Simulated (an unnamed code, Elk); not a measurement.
# Volume dependence in NaI by APW+lo

```xyz
2
Lattice="0.0000 3.2364 3.2364 3.2364 0.0000 3.2364 3.2364 3.2364 0.0000" Properties=species:S:1:pos:R:3 pbc="T T T"
Na    0.0000    0.0000    0.0000
I     3.2364    3.2364    3.2364
```

Atom numbers follow the list: Na1, I2.

The cell is COD entry 9008681, as deposited and not checked against the literature; nothing was relaxed.

Spin–orbit coupling is left out, though it moves levels of the heavy atoms by tenths of an eV or more.

The calculation used Elk 11.2.3 with local patches, DFT, PBE, all-electron APW+lo, Dirac cores, scalar-relativistic bands.

Sampling and basis: a Γ-centred 7×7×7 k mesh, Fermi–Dirac smearing of 0.0272 eV, R·Kmax = 8 on the mean sphere radius, lmax = 10, no spin polarisation; Elk's stock basis has no local orbital for empty d or f shells, so empty levels can lie too high; the unnamed code's LAPW agrees with Elk's plain run of this crystal within 0.15 eV in the gap (where the two part, Elk's levels and gaps are left out).

Sphere radii are held at Na 2.20, I 2.60 bohr in all runs.

| run | gap on the k mesh (eV) | sphere charge Na1 (e) | sphere charge I2 (e) |
| --- | --- | --- | --- |
| V/V(cell) = 0.95 | ? | 10.025 | 51.006 |
| V/V(cell) = 1 | ? | 10.014 | 50.994 |
| V/V(cell) = 1.05 | ? | 10.005 | 50.984 |

Question: Give the missing entry: row "V/V(cell) = 1.05", column "gap on the k mesh (eV)".

Answer: 3.53.

Question: What belongs in the row "V/V(cell) = 0.95", column "gap on the k mesh (eV)"?

Answer: 3.79.

Question: What belongs in the row "V/V(cell) = 1", column "gap on the k mesh (eV)"?

Answer: 3.65.

Wall times with 2 atoms in the input: unnamed code, 5.8 s, on one thread of Arm Neoverse N1 (where recorded). Each time covers all that its run computed. Some hosts were shared, so the times are rough. The unnamed code was a development build.
